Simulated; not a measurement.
## Settings and field gradients in AlH3

Cell: an entry of the Crystallography Open Database (COD), its atoms then relaxed with PBE in this cell.

```xyz
24
Lattice="5.3806 0.0000 0.0000 0.0000 7.3555 0.0000 0.0000 0.0000 5.7751" Properties=species:S:1:pos:R:3 pbc="T T T"
Al    0.0000    0.0000    2.8875
Al    2.6903    3.6778    0.0000
Al    4.2448    0.6361    0.0000
Al    1.1358    6.7194    0.0000
Al    1.5545    3.0416    2.8875
Al    3.8261    4.3139    2.8875
H     0.0000    3.6778    2.8875
H     2.6903    0.0000    0.0000
H     4.2860    0.6334    1.7255
H     1.0946    6.7222    1.7255
H     1.5957    3.0444    1.1621
H     3.7850    4.3111    1.1621
H     1.0946    6.7222    4.0496
H     4.2860    0.6334    4.0496
H     3.7850    4.3111    4.6130
H     1.5957    3.0444    4.6130
H     0.5429    1.0253    0.0000
H     4.8377    6.3302    0.0000
H     3.2332    2.6524    2.8875
H     2.1474    4.7031    2.8875
H     3.6520    2.2250    0.0000
H     1.7286    5.1305    0.0000
H     0.9617    1.4528    2.8875
H     4.4189    5.9028    2.8875
```

Atom numbers follow the list; atoms alike are taken as one site, whose name carries the number of the first.

Reference run. The numbers come from a DFT calculation (PBE, plane waves and PAW, scalar-relativistic, 420 eV cutoff, Γ-centred 5×4×5 k-points, Fermi–Dirac smearing 0.02 eV).

It gives V_zz (10²¹ V/m²) H7 1.70 (η 0.00), Al1 0.95 (η 0.06), among others. Each of these runs changes the input as listed (caps on SCF iterations aside):

A. kpoints.mp_grid.grid: [5, 4, 5] → [1, 1, 1]
B. scf.initial_density.chi_scale: not typed → 0.1; scf.occupations.width: 0.02 → not typed; scf.occupations.method: fermi_dirac → tetrahedron_uncorrected
C. accuracy: not typed → low; scf.initial_density.chi_scale: not typed → 0.3
D. kpoints.mp_grid.shift: not typed → [0.5, 0.5, 0.5]; scf.convergence.dr2_threshold: not typed → 1e-09; magnetization: not typed → {spin_polarized: true}

Question: Which of these changes matter for the gradients?

Answer: 

| run | H7 V_zz (η) | Al1 V_zz (η) | largest change of a gradient tensor, all atoms | note |
| --- | --- | --- | --- | --- |
| A | 1.71 (0.00) | -0.69 (0.53) | 1.53 | converged; mesh coarser than the reference's; on Al1 the largest value lies along another axis |
| B | 1.70 (0.00) | 0.95 (0.06) | 0.00 | converged |
| C | 1.70 (0.00) | 0.95 (0.06) | 0.00 | converged |
| D | 1.70 (0.00) | 0.95 (0.06) | 0.00 | converged |

Run A moves them most, on Al3 (V_zz from -0.75 to 1.31). Run A holds the Γ point alone as its k-mesh, so its numbers aren't properties of the crystal.

Timing: 5 timed runs behind this (inputs of 24 atoms) took 2.1 s to 2.2 min of wall time each (median 15 s), on one thread of Intel Xeon Platinum 8488C (Sapphire Rapids). Launch command: `dft run input.yaml --threads 1 --pin off --max-ram 3072MiB --backend cpu --events-out ev --progress --plain --runs-dir out`. The hosts were shared, and the program was a development build.
